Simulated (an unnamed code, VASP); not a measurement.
# One calculation of AlPt, two programs

run.py

```python
from ase.calculators.vasp import Vasp
from ase.dft.bandgap import bandgap
from ase.io import read

atoms = read('AlPt.cif', primitive_cell=True, subtrans_included=False)
calc = Vasp(
    directory='calc',
    xc='pbesol',
    pp='PBE',
    setups='recommended',
    prec='Accurate',
    encut=520,
    ediff=1e-07,
    ismear=0,
    sigma=0.1,
    lreal=False,
    lasph=True,
    nelm=60,
    algo='Normal',
    isif=2,
    lwave=False,
    lcharg=False,
    kpts=[9, 9, 9],
    gamma=True,
)
atoms.calc = calc

print('energy (eV):', atoms.get_potential_energy())
print('free energy (eV):', atoms.get_potential_energy(force_consistent=True))
print('forces (eV/A):')
print(atoms.get_forces())
print('stress (eV/A^3, Voigt):', atoms.get_stress())
print('Fermi level (eV):', calc.get_fermi_level())
gap, top, bottom = bandgap(calc)
print('band gap (eV):', gap, 'from (spin, k, band)', top, 'to', bottom)
```

AlPt.cif

```cif
data_AlPt
_cell_length_a 3.09154600
_cell_length_b 3.09154600
_cell_length_c 3.09154600
_cell_angle_alpha 90.00000000
_cell_angle_beta 90.00000000
_cell_angle_gamma 90.00000000
_space_group_name_H-M_alt 'Pm-3m'
_space_group_name_Hall '-P 4 2 3'
_space_group_IT_number 221
loop_
_space_group_symop_operation_xyz
'x,y,z'
'-x,-y,-z'
'-y,x,z'
'y,-x,-z'
'-x,-y,z'
'x,y,-z'
'y,-x,z'
'-y,x,-z'
'x,-y,-z'
'-x,y,z'
'-y,-x,-z'
'y,x,z'
'-x,y,-z'
'x,-y,z'
'y,x,-z'
'-y,-x,z'
'z,x,y'
'-z,-x,-y'
'z,-y,x'
'-z,y,-x'
'z,-x,-y'
'-z,x,y'
'z,y,-x'
'-z,-y,x'
'-z,x,-y'
'z,-x,y'
'-z,-y,-x'
'z,y,x'
'-z,-x,y'
'z,x,-y'
'-z,y,x'
'z,-y,-x'
'y,z,x'
'-y,-z,-x'
'x,z,-y'
'-x,-z,y'
'-y,z,-x'
'y,-z,x'
'-x,z,y'
'x,-z,-y'
'-y,-z,x'
'y,z,-x'
'-x,-z,-y'
'x,z,y'
'y,-z,-x'
'-y,z,x'
'x,-z,y'
'-x,z,-y'
loop_
_atom_site_label
_atom_site_type_symbol
_atom_site_symmetry_multiplicity
_atom_site_Wyckoff_symbol
_atom_site_fract_x
_atom_site_fract_y
_atom_site_fract_z
_atom_site_occupancy
Pt1 Pt 1 b 0.5000000000 0.5000000000 0.5000000000 1
Al1 Al 1 a 0.0000000000 0.0000000000 0.0000000000 1
```

Contents of input.yaml:

```yaml
crystal:
  lattice:
    - [3.091546, 0.0, 0.0]
    - [0.0, 3.091546, 0.0]
    - [0.0, 0.0, 3.091546]
  atoms:
    - { symbol: Pt, position: [0.5, 0.5, 0.5] }
    - { symbol: Al, position: [0.0, 0.0, 0.0] }
hamiltonian:
  xc: pbesol
  pseudopotentials: { kind: paw }
kpoints:
  mp_grid: { grid: [9, 9, 9] }
scf:
  occupations: { method: gaussian, width: 0.1 }
output:
  forces: true
  stress: true
  eigenvalues: true
```

Measurements of this composition are mostly on another form, of space group No. 198.

Alike in both runs: task single point; functional PBEsol; k mesh 9 × 9 × 9; occupations gaussian, width 0.1 eV; no spin polarisation.

|  | VASP | unnamed code |
| --- | --- | --- |
| version | VASP 6.6.1 | unnamed code |
| potentials or method | VASP PAW PBE potentials, release 64 (Pt, Al) | unnamed-code PAW |
| plane-wave cutoff (eV) | 520 | 420 |
| valence electrons in the cell | 13 | 21 |

|  | VASP | unnamed code | unnamed code less VASP |
| --- | --- | --- | --- |
| gap on the k mesh at the Fermi level (eV) | none | none | - |
| pressure (GPa) | -5.8 | -5.8 | +0.09 |

A gap of «none» marks a metal or a gap that the smearing closes. The two sets of potentials don't hold the same shells in valence.

Caveats: the PAW data sets were made with another functional, which shifts forces and pressure a little (VASP); the PAW data sets come from PBE, with cores solved anew for the run's functional, which leaves a small shift of forces and pressure (unnamed code). Spin-orbit coupling is left out, which matters for the levels of Pt.

Run times:

|  | VASP | unnamed code |
| --- | --- | --- |
| wall time | not given | 0.57 s |
| run on | 1 core | 2 threads |
| processor | Intel Xeon 6975P-C (Granite Rapids) | Intel Xeon 6975P-C (Granite Rapids) |
| launch command | `python run.py` | `dft run input.yaml --threads 2 --pin off --max-ram 5632MiB --backend cpu --events-out ev --progress --plain --runs-dir out` |

Each time is that of a single run on a shared host, so it is rough. A time includes anything else that the run computed. The unnamed code was a development build. These times show the scale of the cost.
